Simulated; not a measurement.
# GaAs (P6_3mc): settings compared

One crystal, GaAs, is run at these levels: BLYP, PBE+D3(BJ), RPBE+D4; tasks: band structure, density of states.

Program: an electronic-structure code. These are calculated values, not measurements. Logs are shortened: lines on timing, memory, paths and dates and some standing lists are left out, and cuts for length are marked.

## (1) The structure

Symmetry: P6_3mc, No. 186, hexagonal system. The conventional cell has a = 3.994 Å, b = 3.994 Å, c = 6.586 Å, α = 90.00°, β = 90.00°, γ = 120.00°. As (site symmetry 3m) has 4 Ga at 2.45 to 2.46 Å as nearest neighbours. Ga (site symmetry 3m) is surrounded by 4 As at 2.45 to 2.46 Å.

Measurements of this composition are mostly on another form, of space group No. 216.

## (2) Band structure, BLYP, collinear spin, ferromagnetic start (atoms moved at random, drawn with an rms of 0.15 Å)

input.yaml

```yaml
crystal:
  lattice:
    - [3.9935904432, 0.0, 0.0]
    - [-1.9967952216, 3.4585507761, 0.0]
    - [0.0, 0.0, 6.58610919]
  atoms:
    - { symbol: As, position_ang: [1.9884645919, 1.0994179549, 5.7189952263], spin: 1.0 }
    - { symbol: As, position_ang: [0.0409922091, 2.316921209, 2.6171880699] }
    - { symbol: Ga, position_ang: [1.8894335329, 1.2330805668, 3.2997263236] }
    - { symbol: Ga, position_ang: [-0.1414789318, 2.3852760065, 6.6333250068] }
kpoints:
  mp_grid: { grid: [8, 8, 4] }
  band_path:
    path:
      - [0.0, 0.0, 0.0]
      - [0.5, 0.0, 0.0]
      - [0.3333333333, 0.3333333333, 0.0]
      - [0.0, 0.0, 0.0]
      - [0.0, 0.0, 0.5]
      - [0.5, 0.0, 0.5]
      - [0.3333333333, 0.3333333333, 0.5]
      - [0.0, 0.0, 0.5]
    npoints: 8
scf:
  occupations: { method: fermi_dirac, width: 0.15 }
  lower_state_search: "off"
hamiltonian:
  xc: blyp
  pseudopotentials: { kind: all_electron, datasets: crystal }
magnetization:
  spin_polarized: true
  initial_magnetization: 1.0
  spin_locking: { lock_magnetization: hard }
output:
  forces: true
  stress: true
  eigenvalues: true
  elf: true
  volumetric_format: npy
```

Potentials or basis: all-electron PAW datasets made for the crystal.

Command:

```
$ dft run input.yaml --threads 2 --pin off --max-ram 6144MiB --backend cpu --events-out ev --progress --plain --runs-dir out
```

Output:

```text
Warning: RAYON_NUM_THREADS=2 ignored (pool sized by the plan → 2); use --threads N
hamiltonian.pseudopotentials.datasets: crystal makes datasets for this crystal and solves the spheres of its atoms anew in each pass: cutoff 360.0 eV, the density's 1440.0 eV; for an error of 0.50 meV an atom under PBE, 2.0 meV for the cell; an energy difference from a run of another recipe may be off by several times the error for the cell, under r2SCAN by more, where some 0.1 meV an atom stays at smaller errors; Ga in spheres of 1.127 Å, 21 of its electrons in bands; As in spheres of 1.111 Å, 15 of its electrons in bands
band count auto-derived: 45 (N_el = 72.0; filled up to band 37; 44 by the electrons, moments and atoms)
Engine: dft, aarch64-unknown-linux-gnu
Pseudopotentials: kind: all_electron
Pseudopotential: As, paw, valence charge 15, recommended cutoff 360 eV (normal), crystal/all_electron/pbe/scalar/gaussian/As, Koelling and Harmon's equation, gaussian nucleus
Pseudopotential: Ga, paw, valence charge 21, recommended cutoff 360 eV (normal), crystal/all_electron/pbe/scalar/gaussian/Ga, Koelling and Harmon's equation, gaussian nucleus
Functional definition: BLYP
  parameter beta = 0.0042
  parameter a = 0.04918
  parameter b = 0.132
  parameter c = 0.2533
  parameter d = 0.349
  exchange = b88_x(beta = beta)
  correlation = lyp_c(a = a, b = b, c = c, d = d)
Crystal: 4 atoms, lattice volume = 90.968 Å³
Basis set: ecut = 360 eV, 1401 PW (Γ), exchange–correlation on 50×50×90 points (8 copies of the dense FFT grid, shifted against one another)
Bands: 45, of which v1, the nominal top of the filled ones, is band 36 counted from 1 (35 counted from 0)
Symmetry: 1 space group operations
Space group: P1 (ITA 1), of the structure as read, at distance tolerance 4.5e-5 Å
Magnetic group: BNS 1.1 (UNI 1), of the structure as read, at distance tolerance 4.5e-5 Å
k-points: 132 of 256 (time reversal used)
Non-local potential: As, projectors of the file, l = 0: 1, l = 1: 1, l = 2: 2
Non-local potential: Ga, projectors of the file, l = 0: 3, l = 1: 3, l = 2: 2
PAW form: soft (Blöchl's): semilocal exchange-correlation on the pseudo side does not see the compensation charge
PAW one-centre angular grid: As, 590 points (default); XC on its mesh's 1839 points in the sphere
PAW one-centre angular grid: Ga, 590 points (default); XC on its mesh's 1851 points in the sphere
Initial density: superposition of atomic densities (chi_scale 0.1, normalization cell)
Starting moments: Σ|m| = 1 μB on 1 of 4 sites
[... 26 lines left out ...]
NSCF: frozen V_eff on 57 k-points
SCF converged after 18 iterations
Stability checked in part: among states of this total moment the steps that led to this state did not find it unstable. No probe was made; neither looks for a lower state of another moment (fixed_total_moment; see scf.lower_state_search)
Magnetization: 1.0000 μB (36.5000 up, 35.5000 down)
Absolute magnetization: 1.0134 μB (∫|ρ↑−ρ↓|)
Spin contamination: 0.1261 ħ² per cell (⟨S²⟩ above its minimum at these occupations)
Per-site moments (μB) at R_I (Å): [(0.15847547440242574, 0.9739125081204081), (0.11552745835559437, 0.9276486082610177), (0.058587243588116074, 0.9276486082610177), (0.07926770860143216, 0.9739125081204081)]
Free energy (F): -228888.422269 eV
Harris-Foulkes:  -228888.422269 eV  (|F-HF|=6.05e-9)
Internal energy: -228888.286707 eV  (E = F + TS)
E sigma→0 (E₀):  -228888.354488 eV
Entropy (-TS):   -0.135562 eV (-33.891 meV/atom)
Past the cutoff: the bands carry plane waves up to 1.75 times it, of which those up to 1.5 times it add -0.000742 eV an atom, each by itself; the spheres take 0.000922 eV an atom off the energy for waves past 1.75 times it
By the cutoff:   a pressure is off by up to 0.012 GPa (1.2 times the spheres' own share and the shells' term, over an atom's volume, and 0.004 GPa: a bound that held against runs at twice the plane waves)
Past the cutoffs: a stress includes 0.0038 GPa for waves and charges beyond them, in addition to the slope of what the spheres take
In the spheres:  the bands' charges fall short by 1.7e-6 e at most (sound up to 1e-3)
Fermi energy:    10.050122 (↑ 11.370515, ↓ 8.729729) eV
--- Per-component energies (eV) ---
  E_band       = -2098.719744
  E_kinetic    = 450.940272
  E_local      = -14436.557736  (includes V_loc(G=0)·N_el)
  E_nonlocal   = -4560.673483
  E_hartree    = 6772.672098
  E_xc         = -207.063469
  E_vxc        = -263.801997  (∫ρ·V_xc dr)
  E_paw        = -237577.135686  (= ΣΔE_a)
  E_vpaw       = -26513.962886  (= ΣTr[D̂ρ^β])
  E_ewald      = -9010.462693
  E_smearing   = -0.135562  (= −TS)
  E_closure    = 29679.993990  (closes the sum)
  Σ components = -228888.422269   (vs F -228888.422269, Δ=0.00e0)
  The terms above E_closure are by the made datasets' own strengths, without shells solved beside the bands.
--- Forces (eV/Å), atoms counted from 1 ---
  atom   1  As    -0.47708141     0.84879987     0.31697288
  atom   2  As    -1.71095018     0.85118812    -1.24154640
  atom   3  Ga     1.63159654    -0.84745779     0.37023531
  atom   4  Ga     0.55644423    -0.85253985     0.55433328
  max |Σ_I F_I| component: 9.65e-6 eV/Å
--- Stress (GPa, compression-positive) ---
       10.707495      -1.668553       2.869527
       -1.668553      11.297708      -2.446550
        2.869527      -2.446550       8.295411
  P = ⅓ Tr σ = 10.1002 GPa (101.002 kbar)
--- Band table (eV; the first three rows and the last of 264) ---
  k-point 0 ↑: bands = ["-133.9184", "-133.7976", "-84.7544", "-84.7526", "-84.7448", "-84.6469", "-84.6225", "-84.6179", "-25.7085", "-25.6961", "-25.6934", "-25.6847", "-25.6835", "-25.6738", "-25.6714", "-25.6652", "-25.6587", "-25.6571", "-5.4327", "-5.3402", "-5.3107", "-5.2400", "-5.2386", "-5.2060", "-5.1765", "-5.1687", "-5.1075", "-5.1074", "-3.2653", "-1.5986", "3.0651", "8.0937", "8.3017", "9.2887", "9.5592", "9.7541", "9.8860", "10.3223", "13.0395", "13.1286"]
  k-point 1 ↑: bands = ["-133.9184", "-133.7976", "-84.7544", "-84.7526", "-84.7448", "-84.6469", "-84.6225", "-84.6179", "-25.7085", "-25.6961", "-25.6934", "-25.6847", "-25.6835", "-25.6738", "-25.6714", "-25.6652", "-25.6587", "-25.6571", "-5.4313", "-5.3390", "-5.3107", "-5.2406", "-5.2387", "-5.2095", "-5.1769", "-5.1684", "-5.1076", "-5.1074", "-3.1050", "-1.9304", "3.7516", "7.4631", "8.1968", "8.4195", "9.3519", "9.5325", "10.3449", "11.3081", "13.1592", "13.2194"]
  k-point 2 ↑: bands = ["-133.9184", "-133.7976", "-84.7544", "-84.7526", "-84.7448", "-84.6469", "-84.6225", "-84.6179", "-25.7085", "-25.6961", "-25.6934", "-25.6847", "-25.6835", "-25.6738", "-25.6714", "-25.6652", "-25.6587", "-25.6571", "-5.4298", "-5.3377", "-5.3108", "-5.2413", "-5.2388", "-5.2130", "-5.1771", "-5.1680", "-5.1077", "-5.1074", "-2.7963", "-2.3876", "5.2016", "5.5993", "8.2977", "8.5793", "9.1115", "9.3724", "10.6486", "11.2442", "13.3209", "13.4780"]
  k-point 131 ↓: bands = ["-133.9002", "-133.7790", "-84.7337", "-84.7322", "-84.7281", "-84.6235", "-84.6043", "-84.5991", "-25.6814", "-25.6625", "-25.6603", "-25.6466", "-25.6458", "-25.6368", "-25.6333", "-25.6224", "-25.6183", "-25.6168", "-5.4137", "-5.3153", "-5.2346", "-5.2287", "-5.2098", "-5.2030", "-5.1298", "-5.1045", "-5.0850", "-5.0695", "-1.1086", "-0.9789", "2.4692", "3.6937", "7.4815", "7.5641", "7.8040", "7.8670", "10.7585", "11.4705", "12.5522", "13.0223"]
```

Run time: 7.2 min. Hardware: 2 threads of Arm Neoverse V2, shared host; peak memory 4.6 GiB.

What came out:

| Quantity | Value |
| --- | --- |
| Free energy | -228888.4223 eV |
| Pressure | 10.1 GPa |
| Largest force | 2.279 eV/Å |
| Absolute moment | 1.01 μB per cell |
| Site moments | As +0.16, +0.12; Ga +0.06, +0.08 μB |

Forces on the atoms (eV/Å):
```
As  -0.477  0.849  0.317
As  -1.711  0.851 -1.242
Ga   1.632 -0.847  0.370
Ga   0.556 -0.853  0.554
```

Caveat: the total moment is fixed, so each spin has its own Fermi level.

(Continued in part 2 of 2.)
